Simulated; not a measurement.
The system is CsH.

```
CELL_PARAMETERS angstrom
3.81841 0.00000 0.00000
0.00000 3.81841 0.00000
0.00000 0.00000 3.81841
ATOMIC_POSITIONS crystal
Cs 0.00000 0.00000 0.00000
H 0.50000 0.50000 0.50000
```

The cell comes from a database or a generator and needn't be the stable form of this composition.

- Program: an electronic-structure code
- Task: single point
- Functional: PBE
- Potentials or basis: all-electron LAPW, scalar-relativistic
- Cutoff: 99 eV (chosen from the basis error)
- Basis error allowed: 0.001 eV/atom
- k mesh: 7 × 7 × 7
- Occupations: fermi-dirac, width 0.05 eV
- Spin: no spin polarisation

On this cell: pressure 0.4 GPa; largest force zero by symmetry; band gap on the k mesh 3.07 eV, indirect (least direct gap 3.18 eV).

The same run follows on a disturbed copy (atoms moved at random, drawn with an rms of 0.05 Å):

```
Cs H
1.0
     3.81841    0.00000    0.00000
     0.00000    3.81841    0.00000
     0.00000    0.00000    3.81841
Cs H
1 1
Direct
  0.98351 0.99981 0.99523
  0.50324 0.49346 0.50538
```

Question: What changes?

Answer: The energy moves by +0.7 meV/atom; pressure 0.4 GPa; largest force 0.032 eV/Å; band gap on the k mesh 3.08 eV, indirect (least direct gap 3.18 eV).

Forces in eV/Å, atoms in the order of the input:
```
Cs   0.027 -0.009  0.014
H   -0.027  0.009 -0.014
```

Caveats: spin-orbit coupling is left out, which moves the levels of the heavy elements; an odd mesh through Γ misses points on the zone boundary, where band edges often lie.

Run times: of two timed runs behind this (PBE single point; inputs of 2 atoms), the shorter took 2.5 s of wall time and the longer 22 s, on one thread of Intel Xeon Platinum 8375C (Ice Lake). Launch command: `dft run input.yaml --threads 1 --pin off --max-ram 2560MiB --backend cpu --events-out ev --progress --plain --runs-dir out`. The hosts were shared, so the times are rough. The program was a development build.
